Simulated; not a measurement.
I need a breakdown of dispersion, smearing and cutoff terms of GeSe2, space group I-4. Use the DFT code, driven from Python. Use (first run): revPBE, PAW, cutoff 380 eV, 6×6×6 k-points, fixed occupations, D3BJATM dispersion.

Contents of `gese2.extxyz`:
```text
6
Lattice="-2.75365 2.75365 4.9687 2.75365 -2.75365 4.9687 2.75365 2.75365 -4.9687" Properties=species:S:1:pos:R:3 pbc="T T T"
Ge    0.00000000    0.00000000    4.96870000
Ge    2.75365000    0.00000000    2.48435000
Se    1.46604326   -1.32175200    6.24267468
Se    1.43189800    1.28760674   -1.27397468
Se    1.28760674    4.07540200    1.27397468
Se    1.32175200    1.46604326    3.69472532
```

`run_terms.py`:
```python
"""Taking single terms out of the free energy of GeSe2."""

import dft as az

config = {
    "smearing": "fixed",
    "scf_tol": 1e-10,
}


def main() -> None:
    xtal = az.Crystal.from_extxyz("gese2.extxyz")

    calc = (
        xtal.calculation()
        .kpoints(6)
        .occupations(config["smearing"])
        .scf(tolerance=config["scf_tol"])
    )
    with_term = calc.functional("revpbe", dispersion="d3bjatm").basis(380).cutoff_correction(630).run(threads=1, pin="off").report
    without = calc.functional("revpbe").basis(380).run(threads=1, pin="off").report
    finer = calc.functional("revpbe").basis(630).run(threads=1, pin="off").report
    removed = az.free_energy_without(with_term, az.EnergyTerm.DISPERSION)
    print(f"dispersion term            {with_term['components']['e_disp']:.5f} eV")
    print(f"F less dispersion          {removed:.5f} eV, run without it {without['free_energy_ev']:.5f} eV")
    print(f"F less smearing term       {az.free_energy_without(without, az.EnergyTerm.SMEARING):.5f} eV")
    print(f"estimated gain to 630 eV   {with_term['cutoff_correction']['energy_ev']:.5f} eV, found {finer['free_energy_ev'] - without['free_energy_ev']:.5f} eV")


if __name__ == "__main__":
    main()
```

```console
$ python run_terms.py
DeckWarning: basis.ecutwfc = 380 eV is below the records' recommended 420 eV, and the density's cutoff is lower with it unless basis.ecutrho_ratio is high enough to keep the records' density cutoff: compare with a run at a higher cutoff
dispersion term            -3.63553 eV
F less dispersion          -30492.87768 eV, run without it -30492.87768 eV
F less smearing term       -30492.87768 eV
estimated gain to 630 eV   -0.00824 eV, found -0.00807 eV
```
(Warnings from the package without file and line.)

Absolute energies stand on the zero of these potentials, so only differences at equal settings mean something. A total without «per atom» is that of the cell as typed. The cutoff lies under the one recommended for these potentials in some of the runs. The structure is a deposited one; some such entries were measured under pressure or heat, so a shift against it needn't be the functional's error alone. Finished in 72 s on 1 thread of Arm Neoverse V2, with other jobs on the host, peak memory 0.73 GiB.
